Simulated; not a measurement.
The system is PbS (Galena).

```
CELL_PARAMETERS angstrom
0.00000 2.96575 2.96575
2.96575 0.00000 2.96575
2.96575 2.96575 0.00000
ATOMIC_POSITIONS crystal
Pb 0.00000 0.00000 0.00000
S 0.50000 0.50000 0.50000
```

Base run:

```yaml
Program: an electronic-structure code
Functional: r2SCAN
Potentials_or_basis: all-electron LAPW, scalar-relativistic
Cutoff: 178 eV (chosen from the basis error)
Basis_error_allowed: 0.001 eV/atom
k_mesh: 8 × 8 × 8
Occupations: gaussian, width 0.01 eV
Spin: no spin polarisation
```

Its results: band gap on the k mesh 0.61 eV, direct; pressure 1.3 GPa.

**Question.** The run is repeated on the same cell with these changes: functional from r2SCAN to PBE; occupations from gaussian, width 0.01 eV to gaussian, width 0.019 eV. What comes out?

**Answer.** Band gap on the k mesh 0.36 eV, direct; pressure 2.2 GPa.

Caveats: spin-orbit coupling is left out, which as a rule narrows the gap of such compounds by several tenths of an eV.

A k mesh can miss the band edges.

Of two timed runs behind this (inputs of 2 atoms), the shorter needed 7.1 s of wall time and the longer 10 s, on one thread of Arm Neoverse V1. Of these: PBE single point, 7.1 s. The hosts were shared with other jobs. The program was a development build.
